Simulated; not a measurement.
A plane-wave DFT run (scalar-relativistic PAW potentials unless the input names others): input and command.

```yaml
crystal:
  lattice:
    - [2.8659201399, -2.8659201399, 0.0]
    - [2.8659201399, 0.0, -2.8659201399]
    - [9.5532581944, 3.8211313226, 3.8211313226]
  atoms:
    - { symbol: Zn, position: [0.47217361, -0.52782639, 0.7917] }
    - { symbol: Zn, position: [0.0277402767, 0.0277402767, 0.4583666667] }
    - { symbol: Zn, position: [0.5833069433, 0.5833069433, 0.1250333333] }
    - { symbol: Se, position: [0.0832819433, 0.0832819433, 0.8750333333] }
    - { symbol: Se, position: [0.63884861, -0.36115139, 0.5417] }
    - { symbol: Se, position: [0.1944152767, 0.1944152767, 0.2083666667] }
basis:
  ecutwfc: 420
kpoints:
  mp_grid: { grid: [8, 8, 3] }
hamiltonian:
  xc: pbe
  pseudopotentials: { kind: nc }
scf:
  occupations: { method: gaussian, width: 0.05 }
  max_iter: 75
output:
  forces: true
  eigenvalues: true
  stress: true
magnetization:
  spin_polarized: true
  spin_orbit: true
```

```bash
dft run input.yaml --threads 2 --pin off --max-ram 5120MiB --backend cpu --events-out ev --progress --plain --runs-dir out
```

Question: What will the program do with this input?

Answer: The program refuses it, because of spin-orbit coupling on scalar files and without noncollinear: true (magnetization: not typed → {"spin_polarized": true, "spin_orbit": true}; hamiltonian.pseudopotentials: not typed → {"kind": "nc"}). Without those keys it is accepted.

Abridged log:
```
Error: 2 input errors — fix all and re-run
  1. inconsistent input (magnetization.spin_orbit, magnetization.noncollinear): true requires noncollinear: true — spin–orbit coupling acts on 2-spinor wavefunctions; set both flags
  2. inconsistent input (magnetization.spin_orbit, hamiltonian.pseudopotentials.kind): true requires a fully-relativistic hamiltonian.pseudopotentials.kind (nc_fr or paw_fr), or kind: all_electron without datasets and paw, which then solves Dirac's equation on LAPW. paw_fr resolves this project's PAW files (source: dft) by j as it reads them
```